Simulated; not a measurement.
**Computed properties of NaNbN₂**

```
Na Nb N
1.0
     1.57207    0.90763    5.64426
    -1.57207    0.90763    5.64426
     0.00000   -1.81527    5.64426
Na Nb N
1 1 2
Direct
  0.50000 0.50000 0.50000
  0.00000 0.00000 0.00000
  0.73215 0.73215 0.73215
  0.26785 0.26785 0.26785
```

Atoms are numbered in the order listed.

The cell is the one relaxed in the Materials Project (mp-7017), not relaxed further here; entries there can be hypothetical.

All numbers are computed: DFT, r2SCAN, all-electron LAPW, scalar-relativistic; DFT, r2SCAN, PAW with the program's default frozen-core files, scalar-relativistic.

For LAPW: a Γ-centred 11×11×11 k mesh, Fermi–Dirac smearing of 0.03 eV, basis error target 1 meV/atom, no spin polarisation. PAW takes a cutoff of 500 eV at this cell (files made with PBE, cores remade for this functional). The runs share mesh, smearing and spin set-up. Values come from LAPW unless marked.

* Smallest direct gap on the path: 1.55 eV
* Volume per atom: 81.5 bohr³

Task: Stress xx, yy, zz (compression positive): what does the calculation give?

Result: -4.53, -4.53, -3.64 GPa.

Task: Band gap: what does the calculation give?

Result: 1.24 eV, indirect from Γ to F (0.5, 0, 0.5).

Task: Give the computed value. Largest force.

Result: 0.500 eV/Å on N3.

Task: Predict this quantity. Bader charges (from the PAW run).

Result: Na1 +0.85, Nb2 +2.43, N3 -1.64 e.

Task: Give the computed value. Pressure at this cell.

Result: -4.23 GPa.

Task: Löwdin charges (with 0.13 e of the cell spilling out of the atomic basis, so their sizes and signs hang on that basis): what does the calculation give?

Result: Na1 0.74, Nb2 1.21, N3 -0.91 e.

Run times: of two timed runs behind this (inputs of 4 atoms), the shorter needed 64 s of wall time and the longer 2.3 min, on one thread of Arm Neoverse V1. Launch command: `dft run input.yaml --threads 1 --pin off --max-ram 4096MiB --backend cpu --events-out ev --progress --plain --runs-dir out`. The hosts were shared, so the times are rough. The program was a development build.
